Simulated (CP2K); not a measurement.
## NiO2 under changes of volume

One of the cells (10.348 Å³/atom); the others are scaled copies at fixed shape and fractional positions:

```xyz
3
Lattice="2.8146 0.0000 0.0000 1.4079 2.4372 0.0000 -1.3921 -0.8035 4.5253" Properties=species:S:1:pos:R:3 pbc="T T T"
Ni    0.0000    0.0000    0.0000
O     0.0358    0.0207    3.4800
O     2.7946    1.6131    1.0453
```

```yaml
Program: CP2K 2026.2
Functional: PBE
Potentials_or_basis: GTH_POTENTIALS Ni GTH-PBE-q18; POTENTIAL_UZH O GTH-PBE-q6; TZVP-MOLOPT-SR-GTH, TZVP-MOLOPT-PBE-GTH basis
Density_cutoff: 8163 eV
k_mesh: 11 × 11 × 6
Occupations: fermi-dirac, width 0.05 eV
Spin: collinear spin, ferromagnetic start
Starting_moments: "[1.0, 0.0, 0.0] μB"
```

```tsv
volume (Å³/atom)	energy over the lowest point (meV/atom)	pressure (GPa)	largest force (eV/Å)
9.727	0.10	2.2	1.005
9.934	0.00	-2.0	1.229
10.141	5.04	-5.7	1.437
10.348	14.65	-9.1	1.628
10.555	?	?	?
10.762	45.57	-14.6	1.963
10.969	65.67	-16.9	2.175
```

What does the run at 10.555 Å³/atom give?

Energy over the lowest point 28.32 meV/atom; pressure -12.0 GPa; largest force 1.803 eV/Å.

Worked out: A Birch-Murnaghan fit of order 3 (a polynomial in V^(-2/3)) to the other rows has its minimum at 9.84 Å³/atom with B0 = V·E''(V) = 205 GPa and B' = 5.4 at fixed shape and positions, which overstates the stiffness. It gives 28.37 meV/atom at 10.555 Å³/atom, against the run's 28.32, and -dE/dV = -12.0 GPa, against -12.0.

Energies are extrapolated to zero smearing.

Caveats: the basis of atomic orbitals isn't converged, which shifts pressures, moduli and gaps; forces of over 1 eV/Å show positions far from the minimum, so gaps and moduli don't describe the material at rest.

Time and hardware: 7 timed runs behind this (PBE single point; inputs of 3 atoms) took 2.7 to 11 min of wall time each (median 3.5 min), on one thread of AMD EPYC 7R43 (Zen 3). Launch command: `OMP_NUM_THREADS=1 cp2k.psmp -i nio2_eos.inp -o nio2_eos.out`. The hosts were shared, so the times are rough.
